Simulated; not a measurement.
# One run on CrPdO2 (R-3m): spin–orbit coupling, moments along [001]

Theory: DFT, PBE, PAW with the program's default frozen-core files, fully relativistic files with spin-orbit coupling.

Command: `dft run input.yaml --threads 2 --pin off --max-ram 6144MiB --backend cpu --events-out ev --progress --plain --runs-dir out`

```yaml
crystal:
  lattice:
    - [1.4720562901, 0.8498920953, 6.0193976397]
    - [-1.4720562901, 0.8498920953, 6.0193976397]
    - [0.0, -1.6997841907, 6.0193976397]
  atoms:
    - { symbol: Cr, position: [0.5, 0.5, 0.5], spin: 2.3, spin_axis: [0.0, 0.0, 1.0] }
    - { symbol: Pd, position: [0.0, 0.0, 0.0] }
    - { symbol: O, position: [0.88867409, 0.88867409, 0.88867409] }
    - { symbol: O, position: [0.11132591, 0.11132591, 0.11132591] }
magnetization:
  noncollinear: true
  spin_orbit: true
kpoints:
  mp_grid: { grid: [9, 9, 9] }
scf:
  occupations: { method: fermi_dirac, width: 0.025 }
  convergence: { dr2_threshold: 1.0e-09 }
  max_iter: 120
  lower_state_search: "off"
hamiltonian:
  xc: pbe
  pseudopotentials: { kind: paw_fr }
output:
  eigenvalues: false
  hubbard: { sites: [{ species: Cr, l: d }, { species: Pd, l: d }] }
  write_density: true
  write_potential: true
  elf: true
  volumetric_format: npy
```

Output:

```
settings of this run that can trade accuracy for cost: output.eigenvalues: false. Do not mix this run's numbers with those of runs without the same settings; the input reference describes each key
basis.fft_grid_basis auto: the FFT boxes are laid along the combinations [[1, -1, 0], [0, 1, 0], [0, -1, 1]] of the cell's own vectors, 2.944, 6.255 and 2.944 Å long. The dense box has 20×45×20 points. Along the cell's own vectors, as sized, it would have 45×45×45, 5.06 times as many. Of the 6 symmetry operations that the crystal satisfies within crystal.symmetry.tolerance (time reversal apart; of …
Engine: dft
Pseudopotentials: kind: paw_fr
Pseudopotential: Cr, paw_fr, valence charge 14, recommended cutoff 420 eV (normal), Cr.paw#standard-fr
Pseudopotential: Pd, paw_fr, valence charge 18, recommended cutoff 420 eV (normal), Pd.paw#standard-fr
Pseudopotential: O, paw_fr, valence charge 6, recommended cutoff 420 eV (normal), O.paw#standard-fr
Functional definition: PBE
  parameter kappa = 0.804
  parameter beta = 0.06672455060314922
  exchange = pbe_x(kappa = kappa, mu = beta*pi^2/3)
  correlation = pbe_c(beta = beta)
Crystal: 4 atoms, lattice volume = 45.185 Å³
Basis set: ecut = 420 eV, 885 PW (Γ), FFT grids on a1−a2, a2, −a2+a3
Bands: 54, of which v1, the nominal top of the filled ones, is band 44 counted from 1 (43 counted from 0)
Symmetry: 6 space group operations + 6 with time reversal
Magnetic group: BNS 166.101 (UNI 1331), of the structure as read, at distance tolerance 3.6e-5 Å
k-points: 85 of 729 (time reversal used)
Projection manifold: j_resolved (fully-relativistic pseudo-atomic orbitals)
Non-local potential: Cr, projectors of the file, l = 0: 3, l = 1: 4, l = 2: 6, l = 3: 2
Non-local potential: Pd, projectors of the file, l = 0: 2, l = 1: 4, l = 2: 4, l = 3: 2
Non-local potential: O, projectors of the file, l = 0: 2, l = 1: 4, l = 2: 2
PAW form: soft (Blöchl's): semilocal exchange-correlation on the pseudo side does not see the compensation charge
PAW one-centre angular grid: Cr, 590 points (default); XC on 64 Gauss nodes
PAW one-centre angular grid: Pd, 590 points (default); XC on 64 Gauss nodes
PAW one-centre angular grid: O, 110 points (default); XC on 64 Gauss nodes
Initial density: superposition of atomic densities (chi_scale 0.1, normalization cell, long waves kept (reshape's long-wave potential 0.23 eV rms))
Starting moments: Σ|m| = 2.3 μB on 1 of 4 sites
Initial wavefunctions: pseudopotential atomic-orbital guess
Functional: x = pbe(κ = 0.804, μ = 0.2195149727645171), c = pbe(β = 0.06672455060314922)
SCF iter   1: F=—  HF=-11488.517193 eV  |F-HF|=—  |Δ(HF+E_count)|=         —  Δρ=1.30e-1  dr2=1.14e1  dr2_m=2.31e-1  ethr=3.10e-3  |M|=2.75e0 ∫|m|=2.76e0 μB  |m|>n=0.0e0 m-floor=0.0e0 τ_xc=2.7e-13 mc-row=0.0e0  β_m=1.00  ⟨swp⟩=7.6  Hψ=22107  notcnv=0
[...]
  site 1: m = (-0.0000, -0.0000, +0.0293) μB, |m| = 0.0293 μB  (R = 0.83 Å)
  site 2: m = (-0.0000, -0.0000, +0.0106) μB, |m| = 0.0106 μB  (R = 0.81 Å)
  site 3: m = (-0.0000, -0.0000, +0.0106) μB, |m| = 0.0106 μB  (R = 0.81 Å)
Free energy (F): -11488.127090 eV
Harris-Foulkes:  -11488.127090 eV  (|F-HF|=4.47e-10)
Internal energy: -11488.125379 eV  (E = F + TS)
E sigma→0 (E₀):  -11488.126235 eV
Entropy (-TS):   -0.001711 eV (-0.428 meV/atom)
Fermi energy:    13.750799 eV
--- Per-component energies (eV) ---
  E_band       = -429.003254
  E_kinetic    = 1204.009680
  E_local      = -4201.433540  (includes V_loc(G=0)·N_el)
  E_nonlocal   = 394.319528
  E_hartree    = 1694.663998
  E_xc         = -453.651010
  E_vxc        = -575.083402  (∫ρ·V_xc dr)
  E_paw        = -5264.210896  (= ΣΔE_a)
  E_vpaw       = -640.149455  (= ΣTr[D̂ρ^β])
  E_aug_tail   = 0.005634  (compensation charges beyond the density's cutoff)
  E_ewald      = -4861.828773
  E_smearing   = -0.001711  (= −TS)
  E_closure    = 0.000000  (closes the sum)
  Σ components = -11488.127090   (vs F -11488.127090, Δ=0.00e0)
--- Occupation matrices: 2 shells (Löwdin-built; ε = 2.00e-2, provisional) ---
  Cr0 d_3D: site group D3d (-3m)
  Cr0 d_3D spinor Tr n = 4.4560  λ = 0.107 0.116 0.117 0.264 0.264 0.359 0.360 0.952 0.954 0.963  [3× z2 0.33 E1/2g(0.67) | 2× xz 0.31 E1/2g(0.50) | 2× xz 0.33 E1/2g(0.50) | 3× z2 0.33 E1/2g(0.67)]
  Pd1 d_4D: site group D3d (-3m)
  Pd1 d_4D spinor Tr n = 9.0958  λ = 0.630 0.660 0.957 0.961 0.969 0.973 0.985 0.986 0.987 0.988  [z2 0.99 E1/2g(1.00) | z2 0.99 E1/2g(1.00) | 8× x2-y2 0.25 E1/2g(0.50)]
  Tr n, λ and their labels are of the run-group-symmetrised matrices; stabiliser: 12 of 24 elements of G0×{1,Θ} (closed), max defect 3.1e-15 at τ = 4.2e-3
settings of this run that can trade accuracy for cost: output.eigenvalues: false. Do not mix this run's numbers with those of runs without the same settings; the input reference describes each key
```

occupations.tsv:

```
# site	symbol	l	channel	k	occupation	cluster	real_ylm_label	real_ylm_weight	cubic_label	cubic_weight	pseudocubic_irrep	site_irrep	w_site_irrep	cell_site_irrep	w_cell_site_irrep
# site_irrep/w_site_irrep = the cluster's dominant irrep under the shell's site group (Mulliken, in the setting of the per-shell frame z, x; double-valued rows on a spinor block under rep=spin_orbital) and its weight, the cluster's purity; - without a site group
# cell_site_irrep/w_cell_site_irrep = the same under the site's group on the run's cell, the crystal's operations that keep its lattice, with its own per-shell comment where it differs; - as there, and where that group is no smaller or either group is refused
# basis = Löwdin-built
# labels = run-group-symmetrised matrices
# epsilon = 0.02 provisional = true under_converged = false
# stabiliser = 12/24 closed max_defect = 3.1419e-15 tolerance = 0.0042426
# site 0 Cr l=2_3D: orbit=0, site group D3d (-3m), |G|=12, z=[0.000000, -0.000000, 1.000000], x=[1.000000, 0.000000, 0.000000], rep=spin_orbital
0	Cr	2_3D	spinor	0	0.107378	0	z2	0.3333	z2	0.3333	-	E1/2g	0.6667	-	-
0	Cr	2_3D	spinor	1	0.116486	0	z2	0.3333	z2	0.3333	-	E1/2g	0.6667	-	-
0	Cr	2_3D	spinor	2	0.116576	0	z2	0.3333	z2	0.3333	-	E1/2g	0.6667	-	-
0	Cr	2_3D	spinor	3	0.263669	1	xz	0.3134	xz	0.3134	-	E1/2g	0.5000	-	-
0	Cr	2_3D	spinor	4	0.263739	1	xz	0.3134	xz	0.3134	-	E1/2g	0.5000	-	-
0	Cr	2_3D	spinor	5	0.359337	2	xz	0.3262	xz	0.3262	-	E1/2g	0.5000	-	-
0	Cr	2_3D	spinor	6	0.359706	2	xz	0.3262	xz	0.3262	-	E1/2g	0.5000	-	-
0	Cr	2_3D	spinor	7	0.951950	3	z2	0.3333	z2	0.3333	-	E1/2g	0.6667	-	-
0	Cr	2_3D	spinor	8	0.954055	3	z2	0.3333	z2	0.3333	-	E1/2g	0.6667	-	-
0	Cr	2_3D	spinor	9	0.963124	3	z2	0.3333	z2	0.3333	-	E1/2g	0.6667	-	-
# Tr n = 4.456020
# site 1 Pd l=2_4D: orbit=1, site group D3d (-3m), |G|=12, z=[0.000000, -0.000000, 1.000000], x=[1.000000, 0.000000, 0.000000], rep=spin_orbital
1	Pd	2_4D	spinor	0	0.630253	0	z2	0.9907	z2	0.9907	-	E1/2g	1.0000	-	-
1	Pd	2_4D	spinor	1	0.660361	1	z2	0.9933	z2	0.9933	-	E1/2g	1.0000	-	-
1	Pd	2_4D	spinor	2	0.957022	2	x2-y2	0.2500	x2-y2	0.2500	-	E1/2g	0.5000	-	-
1	Pd	2_4D	spinor	3	0.961024	2	x2-y2	0.2500	x2-y2	0.2500	-	E1/2g	0.5000	-	-
1	Pd	2_4D	spinor	4	0.969288	2	x2-y2	0.2500	x2-y2	0.2500	-	E1/2g	0.5000	-	-
1	Pd	2_4D	spinor	5	0.973098	2	x2-y2	0.2500	x2-y2	0.2500	-	E1/2g	0.5000	-	-
1	Pd	2_4D	spinor	6	0.984722	2	x2-y2	0.2500	x2-y2	0.2500	-	E1/2g	0.5000	-	-
1	Pd	2_4D	spinor	7	0.985864	2	x2-y2	0.2500	x2-y2	0.2500	-	E1/2g	0.5000	-	-
1	Pd	2_4D	spinor	8	0.986544	2	x2-y2	0.2500	x2-y2	0.2500	-	E1/2g	0.5000	-	-
1	Pd	2_4D	spinor	9	0.987579	2	x2-y2	0.2500	x2-y2	0.2500	-	E1/2g	0.5000	-	-
# Tr n = 9.095756
```

Site moments (μB): Cr1 (0.00, 0.00, 2.32); Pd2 (0.00, 0.00, 0.03); O3 (0.00, 0.00, 0.01); O4 (0.00, 0.00, 0.01). Cell moment 2.90 μB.

The runs typed with the search for lower states off end where their start leads. None of this fixes the real material's magnetic order: only patterns that fit the cell were computed, without spin fluctuations and on one mesh and smearing, with a functional that can overstate moments.

It took 25 s on 2 threads of Intel(R) Xeon(R) Platinum 8488C (Sapphire Rapids), with other jobs on the host, peak memory 0.77 GiB.
